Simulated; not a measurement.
**CaIn$_{2}$P$_{2}$: reading a single point**

```xyz
10
Lattice="2.0083 3.4784 0.0000 -2.0083 3.4784 0.0000 0.0000 0.0000 17.3845" Properties=species:S:1:pos:R:3 pbc="T T T"
Ca    0.0000    0.0000    8.6922
Ca    0.0000    0.0000    0.0000
In    0.0002    4.6378    5.7254
In    0.0002    2.3191   14.4177
In    0.0002    4.6378    2.9668
In    0.0000    2.3187   11.6591
P    -0.0002    2.3191    6.8980
P    -0.0002    4.6378   15.5902
P    -0.0002    2.3191    1.7943
P     0.0000    4.6382   10.4865
```

Single point with PBEsol, no spin polarisation. Cutoff 420 eV, PAW datasets, 7×7×2 Γ-centred k mesh, fermi-dirac filling (width 0.0583 eV).

Q: Is there a gap, and of what kind?

A: The gap is 0.48 eV, indirect (the least direct gap found is 0.62 eV).

Q: What does the stress say?

A: The pressure is -0.2 GPa (compression positive), so with the atoms held at these fractions the cell is close to zero pressure.

Q: What is the formation energy?

A: -0.61 eV an atom against the elements' usual phases (free molecules for gases, crystals otherwise, with no correction for O₂ or N₂), so it is bound against them; other compounds may still compete. Relaxing would lower it.

Q: How is the charge shared?

A: Bader charges in e: Ca +1.38, In +0.57, P -1.26. In the mean Ca gives up most and P takes most.

Q: Which atom feels the largest force, and which way?

A: The largest is on P7 (and as large on other atoms): 0.12 eV/Å, components (0.00, 0.00, 0.12). It makes 117° with the line to a nearest neighbour, In3 at 2.60 Å.

Origin: a database entry at a rescaled volume.

The run behind this (10 atoms in its input) needed 2.6 min of wall time on one thread (processor not recorded). The program was a development build.
